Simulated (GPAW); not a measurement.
Runs of GPAW 26.7.0 on CO2. The structure is cubic, space group Pa-3 (No. 205). Conventional cell: a = 5.620 Å, b = 5.620 Å, c = 5.620 Å, α = 90.00°, β = 90.00°, γ = 90.00°. O (site symmetry 3) is surrounded by 1 C at 1.63 Å. Around C (site symmetry -3) lie 2 O at 1.63 Å. 

| task | cell | smearing | response ecut | maxiter | response k mesh | response bands | kernels | gap on the mesh (eV) |
| --- | --- | --- | --- | --- | --- | --- | --- | --- |
| dielectric tensor | Pa-3, 14.79 Å³/atom | fermi-dirac 0.001 eV | 80 eV | 150 | 3 × 3 × 3 | 128 | ["RPA"] | 1.27 |
| dielectric tensor | Pa-3, 14.5 Å³/atom | fermi-dirac 0.001 eV | 80 eV | 150 | 3 × 3 × 3 | 128 | ["RPA"] | (b) |
| dielectric tensor | Pa-3, 15.38 Å³/atom | fermi-dirac 0.001 eV | 80 eV | 150 | 3 × 3 × 3 | 128 | ["RPA"] | 1.15 |
| dielectric tensor | Pa-3, 14.2 Å³/atom | fermi-dirac 0.001 eV | 80 eV | 150 | 3 × 3 × 3 | 128 | ["RPA"] | 1.41 |
| single point | Pa-3, 14.79 Å³/atom | fermi-dirac 0.05 eV | - | 120 | - | - | - | 1.27 |
| dielectric tensor | Pa-3, 13.9 Å³/atom | fermi-dirac 0.001 eV | 80 eV | 150 | 3 × 3 × 3 | 128 | ["RPA"] | 1.47 |
| dielectric tensor | Pa-3, 15.09 Å³/atom | fermi-dirac 0.001 eV | 80 eV | 150 | 3 × 3 × 3 | 128 | ["RPA"] | (a) |
| dielectric tensor | Pa-3, 15.68 Å³/atom | fermi-dirac 0.001 eV | 80 eV | 150 | 3 × 3 × 3 | 128 | ["RPA"] | 1.09 |

Alike in all rows: level PBE; potentials or basis GPAW PAW data sets (gpaw-data 1.2.1), pw; no spin polarisation; k mesh 3 × 3 × 3; cutoff (eV) 600.

Question: Estimate the missing entries.

Answer: (a) 1.21; (b) 1.34.

Caveats: the long-wavelength limit can be off by a per cent or two (some runs); an odd mesh through Γ misses points on the zone boundary, where band edges often lie (some runs); the cutoff is short for stress and forces, so pressures can be off by a GPa or more (some runs); the pressure on the cell as given is tens of GPa (some runs).

Timing: 8 timed runs behind this (inputs of 12 atoms) took 42 s to 7.4 min of wall time each (median 5.2 min), on one thread of Arm Neoverse V1. Among them: PBE single point, 42 s. The hosts were shared, so the times are rough.
